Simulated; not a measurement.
## Na3PaF8 — ²³¹Pa nuclear quadrupole resonance

Cell: a measured structure from the Crystallography Open Database (COD), atoms as given.

Space group I4/mmm (No. 139); a = 5.4415, c = 10.8482 Å.

| site | Wyckoff | site symmetry | x | y | z |
| --- | --- | --- | --- | --- | --- |
| Na1 | 4d | -4m2 | 0.5000 | 0.0000 | 0.2500 |
| Na3 | 2b | 4/mmm | 0.0000 | 0.0000 | 0.5000 |
| Pa | 2a | 4/mmm | 0.0000 | 0.0000 | 0.0000 |
| F | 16m | ..m | 0.2333 | 0.2333 | 0.1169 |

One atom of each set is listed; the run and its k-mesh use a cell of 12 atoms with edges of 6.65, 6.65, 6.65 Å.

The numbers come from a DFT calculation (PBE, plane waves and PAW, scalar-relativistic, 420 eV cutoff, Γ-centred 5×5×5 k-points, Fermi–Dirac smearing 0.02 eV).

²³¹Pa: I = 3/2, Q = -1720 mb (year-2017 value). Static lattice, zero field.

Q: At which frequencies do the ²³¹Pa NQR lines lie?

A: For I = 3/2 there is one line, ν = (|C_Q|/2)(1 + η²/3)^½.

```tsv
site	atoms	V_zz (10²¹ V/m²)	C_Q (MHz)	η	line frequencies (MHz)
Pa	1	0.35	-14.4	0.00	7.22
```

An axis of threefold or higher order runs through Pa, so V_zz lies along it and η is zero.

The largest force is 0.3 eV/Å, so the atoms aren't at the calculated equilibrium and relaxing them would move these values. Spin–orbit coupling is left out, which shifts gradients on Pa by tens of per cent.

Time and hardware: a run of the calculation behind this (12 atoms in its input) needed 7.9 s of wall time on one thread of Intel Xeon 6975P-C (Granite Rapids). Launch command: `dft run input.yaml --threads 1 --pin off --max-ram 3072MiB --backend cpu --events-out ev --progress --plain --runs-dir out`. The host was shared, so the time is rough. The program was a development build.
